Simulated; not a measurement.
**LiCd: how the smearing width on a coarse mesh moves the results**

These are results of an electronic-structure code, DFT PBE, scalar-relativistic, plane waves, PAW, not measurements.

```cif
data_structure
_symmetry_space_group_name_H-M 'P 1'
_symmetry_Int_Tables_number 1
_cell_length_a 4.7128
_cell_length_b 4.7128
_cell_length_c 4.7128
_cell_angle_alpha 60.000
_cell_angle_beta 60.000
_cell_angle_gamma 60.000
_cell_volume 74.01
loop_
_atom_site_label
_atom_site_type_symbol
_atom_site_fract_x
_atom_site_fract_y
_atom_site_fract_z
_atom_site_occupancy
Li1 Li 0.25000 0.25000 0.25000 1
Li2 Li 0.00000 0.00000 0.00000 1
Cd1 Cd 0.75000 0.75000 0.75000 1
Cd2 Cd 0.50000 0.50000 0.50000 1
```

```json
{"plane-wave cutoff": "420 eV", "Γ-centred k-mesh": "6×6×6", "spin treatment": "unpolarised"}
```

The atoms stay fixed while the smearing width on a coarse mesh is varied. ΔE is the energy extrapolated to zero smearing, less that of the reference run (12×12×12 Γ-centred mesh, Gaussian smearing 0.1 eV). The cell isn't necessarily relaxed at this level. Pressure is positive in compression.

```csv
"rule, width (eV)",ΔE (meV/atom),"ΔF, free energy (meV/atom)",P (GPa)
Gaussian 0.01,6.97,8.03,1.38
Gaussian 0.05,6.79,7.00,1.32
Gaussian 0.1,6.04,5.01,1.28
Gaussian 0.2,?,?,?
Gaussian 0.4,2.38,-10.9,1.28
```

**Question.** Fill in the withheld rows.

**Answer.** The withheld rows:

| rule, width (eV) | ΔE (meV/atom) | ΔF, free energy (meV/atom) | P (GPa) |
| --- | --- | --- | --- |
| Gaussian 0.2 | 4.09 | 0.53 | 1.24 |

Cost: 5 timed runs behind this (PBE single point; inputs of 4 atoms) needed 1 to 1.1 s of wall time each (median 1.1 s), on 2 threads (processor not recorded). The program was a development build.
